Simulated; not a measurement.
Input and command of a plane-wave DFT calculation:

```yaml
crystal:
  lattice:
    - [2.4377, -1.40705, 0.0]
    - [2.4377, 1.40705, 0.0]
    - [-1.60732, 0.0, 4.52531]
  atoms:
    - { symbol: Ni, position: [0.0, 0.0, 0.0] }
    - { symbol: O, position: [0.738, 0.738, 0.231] }
    - { symbol: O, position: [0.262, 0.262, 0.769] }
basis:
  ecutwfc: 420
kpoints:
  mp_grid: { grid: [12, 12, 6] }
hamiltonian:
  xc: pbe
  dispersion: d3bj
scf:
  occupations: { method: gaussian, width: 0.02 }
output:
  forces: true
  stress: true
  eigenvalues: true
relax:
  adjacent_minimum: "off"
  f_tol: 0.01
  max_steps: 60
  cell: { stress_tol: 0.05 }
```

```bash
dft run input.yaml --threads 1 --pin off --max-ram 2560MiB --backend cpu --events-out ev --progress --plain --runs-dir out
```

Processor: Arm Neoverse V1, 1 thread, on a host shared with other jobs.

Problem. How long does it run, and how much memory does it take?

Solution. About 72 s on 1 thread of Arm Neoverse V1, on a shared host, peak memory 0.41 GiB. It solves 19 bands at 242 k points (the mesh reduced by the symmetry that the task leaves, which can be less than the crystal's) with about 609 plane waves (on the last cell), in 51 SCF iterations over 8 ionic steps.
